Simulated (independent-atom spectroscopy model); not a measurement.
La₂SO₂: X-ray fluorescence

Material: La₂SO₂, density 5.763 g/cm³ (from a cell in the Crystallography Open Database). Simulated primary fluorescence of a thick homogeneous sample (Sherman equation, xraylib cascade cross sections); no secondary enhancement or detector response. Only a fixed set of main lines is modelled (Kα, Kβ; from Sc Lℓ, Lη, Lα, Lβ1-4,6,15, Lγ1-3; from Gd Mα and Mβ, which are rough), and Siegbahn partners within 80 eV are merged at their weighted mean. Lines under 1 keV or 0.3 % are left out.

Input settings:

```yaml
task: "xrf"
elements: ["La", "S", "O"]
counts: [2, 1, 2]
density: 5.763   # g/cm^3
photon_energy: 40.0   # keV
incidence_angle: 45   # deg
take_off_angle: 45   # deg
```

Conditions: 40 keV photons, incidence 45°, take-off 45° from the surface.

| energy (keV) | assignment | relative intensity | depth (μm) |
| --- | --- | --- | --- |
| 4.649 | La Lα1,2 | 1.1 | 3.9 |
| 5.042 | La Lβ1 | 0.68 | 4.7 |
| 33.034 | La Kα2 | 54.0 | 44 |
| 33.442 | La Kα1 | 100.0 | 44 |
| 37.720 | La Kβ3 | 10.8 | 47 |
| 37.801 | La Kβ1 | 21.0 | 48 |
| 38.728 | La Kβ2 | 6.9 | 48 |

The depth is the 1/e sampling depth of each line in this geometry.

No peak is listed for S, O: its lines are not excited, lie outside the range or fall under the cut.
